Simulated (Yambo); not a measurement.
## BaO in Yambo: convergence with bands in self energy

Crystal: BaO.

```xyz
2
Lattice="0.0000 2.7500 2.7500 2.7500 0.0000 2.7500 2.7500 2.7500 0.0000" Properties=species:S:1:pos:R:3 pbc="T T T"
Ba    0.0000    0.0000    0.0000
O     2.7500    2.7500    2.7500
```

| Quantity | Value |
| --- | --- |
| Program | Yambo 5.3.0 |
| Task | G0W0 quasiparticle levels |
| Functional | PBEsol |
| Potentials or basis | PseudoDojo 0.4.1 SR PBEsol standard |
| Cutoff | 1143 eV |
| Density cutoff | 4572 eV |
| k mesh | 4 × 4 × 4 |
| Occupations | fixed |
| Spin | no spin polarisation |
| k mesh of the self-consistent run | 8 × 8 × 8 |
| Random integration of the Coulomb term | yes |
| Direction of the field or of q to 0 | x + y + z |
| Broadening | 0.1 eV |
| States corrected | Γ and the k points of the band edges |
| Frequency dependence of W | plasmon pole |
| Terminator of the band sum in the self-energy | none |
| Quasiparticle equation | linearised (Newton) |
| Imaginary frequency of the plasmon-pole fit | 27.2114 eV |
| Bands in the response | 128 |
| Bands in the self-energy | 28 |
| Cutoff of the response matrix | 12 Ry |
| Cutoff of exchange and Vxc | 84 Ry |
| Bands corrected (first, last) | [6, 9] |

These are the settings of the first run; the series varies bands in self energy, with any setting tied to it.

| bands in self energy | quasiparticle gap at the points computed (eV) |
| --- | --- |
| 28 | 2.626 |
| 48 | 2.785 |
| 88 | 2.942 |
| 128 | 3.013 |

Not settled before the last step: the quasiparticle gap at the points computed (to 0.05 eV). The tightest run that finished is the yardstick and may itself not be fully converged.

Caveat, for the tightest run too: the k mesh is coarse (spacing up to 0.49 Å⁻¹), so the values aren't converged; this release of the barium file is off; this version prints the column dSc/dw multiplied by 27.2; spin-orbit coupling is left out, which moves the levels of the heavy elements.

Run times: 4 timed runs behind this (inputs of 2 atoms) took 29 s to 2 min of wall time each, on one thread of Intel Xeon Platinum 8488C (Sapphire Rapids). The hosts were shared with other jobs. The ground-state runs before Yambo's aren't counted.
